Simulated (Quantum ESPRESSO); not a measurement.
A calculation with Quantum ESPRESSO 7.5 of NbTe2 (native input, structure typed inline):

The input pw.in:

```
&CONTROL
  calculation = 'scf'
  prefix = 'pwscf'
  outdir = './tmp'
  pseudo_dir = './pseudo'
  tprnfor = .true.
  tstress = .true.
  disk_io = 'low'
/
&SYSTEM
  ibrav = 0
  celldm(1) = 8
  nat = 3
  ntyp = 2
  ecutwfc = 45
  ecutrho = 360
  nbnd = 19
  occupations = 'smearing'
  smearing = 'fd'
  degauss = 0.00367493
/
&ELECTRONS
  conv_thr = 6d-10
  electron_maxstep = 120
  mixing_beta = 0.5
/
ATOMIC_SPECIES
Te   127.6000 te_pbesol_v1.uspp.F.UPF
Nb    92.9064 nb_pbesol_v1.uspp.F.UPF
CELL_PARAMETERS alat
  0.8788322707981   0.0000000000000   0.0000000000000
 -0.4394161353873   0.7610910721670   0.0000000000000
  0.0000000000000   0.0000000000000   1.6885332363902
ATOMIC_POSITIONS crystal
Te     0.3333333333    0.6666666667    0.2543677700
Te     0.6666666667    0.3333333333    0.7456322300
Nb     0.0000000000    0.0000000000    0.0000000000
K_POINTS automatic
8 8 4 0 0 0
```

File pp_density.in:

```
&INPUTPP
  prefix = 'pwscf'
  outdir = './tmp'
  filplot = 'density.dat'
  plot_num = 0
/
&PLOT
  nfile = 1
  filepp(1) = 'density.dat'
  iflag = 3
  output_format = 6
  fileout = 'density.cube'
/
```

Contents of pp_potential.in:

```
&INPUTPP
  prefix = 'pwscf'
  outdir = './tmp'
  filplot = 'potential.dat'
  plot_num = 11
/
&PLOT
  nfile = 1
  filepp(1) = 'potential.dat'
  iflag = 3
  output_format = 6
  fileout = 'potential.cube'
/
```

Potentials or basis: GBRV 1.5 PBEsol.

Launch:

```bash
$ OMP_NUM_THREADS=1 mpirun -n 2 pw.x -nk 2 -in pw.in > pw.out
$ OMP_NUM_THREADS=1 mpirun -n 1 pp.x -in pp_density.in > pp_density.out
$ OMP_NUM_THREADS=1 mpirun -n 1 pp.x -in pp_potential.in > pp_potential.out
```

Measurements of this composition are mostly on another form, of space group No. 12.

**Question.** Write the same calculation in another form: ASE script, structure typed inline.

**Answer.** As run:

File run.py:

```python
import numpy as np
from ase.calculators.espresso import Espresso, EspressoProfile
from ase import Atoms

atoms = Atoms(['Te', 'Te', 'Nb'],
              cell=[[3.7204640793, 0.0, 0.0], [-1.8602320396, 3.2220164065, 0.0], [0.0, 0.0, 7.1482664684]],
              scaled_positions=[[0.3333333333, 0.6666666667, 0.25436777], [0.6666666667, 0.3333333333, 0.74563223], [0.0, 0.0, 0.0]],
              pbc=True)

input_data = {
    'control': {'calculation': 'scf', 'prefix': 'pwscf', 'outdir': './tmp', 'tprnfor': True, 'tstress': True, 'disk_io': 'nowf'},
    'system': {'ecutwfc': 45.0, 'ecutrho': 360.0, 'nbnd': 19, 'occupations': 'smearing', 'smearing': 'fd', 'degauss': 0.00367493},
    'electrons': {'conv_thr': 6e-10, 'electron_maxstep': 120, 'mixing_beta': 0.5},
}
pseudopotentials = {'Nb': 'nb_pbesol_v1.uspp.F.UPF', 'Te': 'te_pbesol_v1.uspp.F.UPF'}
profile = EspressoProfile(command='mpirun -n 2 pw.x -nk 2', pseudo_dir='pseudo')
dft = Espresso(profile=profile, input_data=input_data, pseudopotentials=pseudopotentials, kpts=(8, 8, 4), koffset=(0, 0, 0))
atoms.calc = dft

print(f'energy {atoms.get_potential_energy():.8f} eV')
print('forces (eV/A)')
print(np.round(atoms.get_forces(), 6))
print('stress (eV/A^3, Voigt)')
print(np.round(atoms.get_stress(), 8))
print(f'Fermi level {dft.get_fermi_level():.4f} eV')
```

Potentials or basis: GBRV 1.5 PBEsol.

Command:

```console
$ OMP_NUM_THREADS=1 python run.py
```

Both were run:

|  | native input, structure typed inline | ASE script, structure typed inline |
| --- | --- | --- |
| Pressure | -3.3 GPa | -3.3 GPa |
| Largest force | 0.104 eV/Å | 0.104 eV/Å |
| Band gap on the k mesh | none (metal or under the smearing width) | none (metal or under the smearing width) |

Keys that steer only the numerical path or the files written may differ.

Caveat: this functional lacks dispersion, which binds the layers, so the pressure and a relaxed spacing across them are unreliable.

Timing: of two timed runs behind this (PBEsol single point; inputs of 3 atoms), the shorter took 23 s of wall time and the longer 25 s, on 2 MPI ranks of Arm Neoverse V1. The hosts were shared with other jobs, which can slow a run.
